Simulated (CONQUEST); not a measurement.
The system is ScAs.

```
As Sc
1.0
     3.86363    0.00000    0.00000
     0.00000    3.86363    0.00000
     0.00000    0.00000    5.46400
As Sc
2 2
Direct
  0.49629 0.49252 0.99490
  0.99629 0.99252 0.49490
  0.49652 0.51229 0.50411
  0.99652 0.01229 0.00411
```

The cell isn't the ideal one: atoms moved at random, drawn with an rms of 0.05 Å.

Base run:

* Program: CONQUEST 1.3
* Functional: PBE
* Potentials or basis: PseudoDojo NC PBE, DZP, grid cutoff 150 Ha
* k mesh: 7 × 7 × 5
* Occupations: fermi-dirac, width 0.05 eV
* Spin: no spin polarisation

Its results: band gap on the k mesh none (metal or under the smearing width); pressure 1.8 GPa; largest force 0.544 eV/Å.

Task: The run is repeated on the same cell with these changes: potentials or basis from PseudoDojo NC PBE, DZP, grid cutoff 150 Ha to PseudoDojo NC PBE, SZ, grid cutoff 150 Ha. What comes out?

Result: Band gap on the k mesh none (metal or under the smearing width); pressure 0.8 GPa; largest force 0.545 eV/Å.

Caveats: the basis of atomic orbitals isn't converged, which shifts pressures, moduli and gaps; the atomic basis is small (some runs).

Cost: of two timed runs behind this (PBE single point), the shorter took 34 s of wall time and the longer 96 s, on one thread of Intel Xeon Platinum 8488C (Sapphire Rapids). Launch command: `OMP_NUM_THREADS=1 Conquest`. The hosts were shared with other jobs, which can slow a run.
